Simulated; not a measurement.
## From barrier to diffusion: Na in BN

These are results of DFT PBE+D3(BJ), scalar-relativistic, plane waves, PAW, not measurements. Run with 420 eV cutoff, 2×2×2 k-mesh, shifted by half a step, Gaussian smearing of 0.02 eV, no spin polarisation.

Host crystal, relaxed:

```xyz
2
Lattice="1.2531 0.7235 3.2949 -1.2531 0.7235 3.2949 0.0000 -1.4469 3.2949" Properties=species:S:1:pos:R:3 pbc="T T T"
B     0.0000    0.0000    9.8817
N     0.0000    0.0000    3.2890
```

In a supercell of 32 host sites with charge +1, interstitial Na hops to an equivalent place, moving 2.49 Å. Climbing-image nudged elastic band at fixed cell; the order of the saddle wasn't checked, and the small cell leaves errors of about a tenth of an eV.

```
image path (Å) E − E(0) (eV)
    0      0.00          0.000
    1      0.51          0.068
    2      1.02          0.136
    3      1.60          0.122
    4      2.19          0.134
    5      2.77          0.082
    6      3.36          0.000
```

Question: What are the barriers forward and back, and what attempt frequency does the shape suggest?

Answer: Forward 0.14 eV, back 0.14 eV, the ends being level. For a sinusoidal profile E_b sin²(πx/l), with the Na atom alone moving, ν = (1/l)√(E_b/2m) = 2.1×10¹² s⁻¹, within an order of magnitude of the customary 10¹³ s⁻¹; a true prefactor needs the vibrations at the minimum and at the saddle.

Question: With ν = 10¹³ s⁻¹, give the forward jump rate along this one path, the wait 1/k for that jump, the diffusivity D ≈ l²k and the distance √(Dt) covered in an hour at 300, 600 and 1000 K, taking the host as solid throughout.

Answer: k = ν exp(−E_b/k_BT):
```csv
T (K),k (1/s),wait (s),D (cm²/s),√(Dt) in 1 h (nm)
300,5.1×10¹⁰,2.0×10⁻¹¹,3.2×10⁻⁵,3.4×10⁶
600,7.2×10¹¹,1.4×10⁻¹²,4.4×10⁻⁴,1.3×10⁷
1000,2.1×10¹²,4.9×10⁻¹³,1.3×10⁻³,2.1×10⁷
```

D = l²k holds for six equivalent jumps in three dimensions (z l²k/6) and is a scale otherwise. Long-range transport needs a connected net of such jumps, and traps slow it. D is that of an interstitial already there. An error of 0.1 eV in the barrier changes k by a factor of 48 at 300 K and 3.2 at 1000 K.

Cost: 1 run of about 17 core-minutes, on Arm Neoverse V1 (shared hosts).